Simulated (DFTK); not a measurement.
## TiCo3: single point with PBE

The system is TiCo3.

```
CELL_PARAMETERS angstrom
3.57100 0.00000 0.00000
0.00000 3.57100 0.00000
0.00000 0.00000 3.57100
ATOMIC_POSITIONS crystal
Co 0.50000 0.50000 0.00000
Co 0.50000 0.00000 0.50000
Co 0.00000 0.50000 0.50000
Ti 0.00000 0.00000 0.00000
```

| Property | Result |
| --- | --- |
| Program | DFTK 0.8.2 |
| Task | single point |
| Functional | PBE |
| Potentials or basis | dojo.nc.sr.pbe.v0_4_1.standard.upf (PBE) |
| Cutoff | 1306 eV |
| k mesh | 8 × 8 × 8 |
| Occupations | fermi-dirac, width 0.05 eV |
| Spin | collinear spin, ferromagnetic start |
| Starting moments | [2.0, 2.0, 2.0, 1.0] μB |
| Valence electrons | Co 17, Ti 12 |
| SCF tolerance on the density | 1e-06 |

```yaml
Pressure: 6.0 GPa
Band_gap_on_the_k_mesh: none (metal or under the smearing width)
Net_moment: 2.63 μB per cell
Absolute_moment: 3.97 μB per cell
Site_moments: Co +1.04; Ti -0.50 μB
```

Levels at points of the mesh, in eV from the Fermi level:
Spin up:
```
              k point  band 29  band 30  band 31  band 32  band 33  band 34  band 35  band 36  band 37  band 38
   (0.00, 0.00, 0.00)    -0.39    -0.06    -0.06    -0.06     2.24     2.24     3.16     3.16     3.16     3.45
  (-0.50, 0.00, 0.00)    -1.29    -1.20    -1.20    -0.78    -0.06     1.10     1.10     1.65     2.53     3.35
 (-0.50, -0.50, 0.00)    -1.62    -1.62    -1.43    -1.07    -0.95     1.56     1.56     1.63     1.63     2.39
(-0.50, -0.50, -0.50)    -0.30    -0.30    -0.30    -0.29     0.69     0.69     0.69     1.80     1.80     1.80
```
Spin down:
```csv
k point,band 28,band 29,band 30,band 31,band 32,band 33
"(0.00, 0.00, 0.00)",0.44,1.04,1.20,1.20,1.20,2.66
"(-0.50, 0.00, 0.00)",-0.33,-0.22,-0.22,0.00,0.63,1.13
"(-0.50, -0.50, 0.00)",-1.31,-0.37,-0.32,-0.32,-0.08,0.11
"(-0.50, -0.50, -0.50)",-0.77,-0.29,0.51,0.51,0.51,1.02
```

Wall time 12 min on 1 thread of Intel(R) Xeon(R) Platinum 8488C (Sapphire Rapids), with other jobs on the host, peak memory 3.4 GiB.
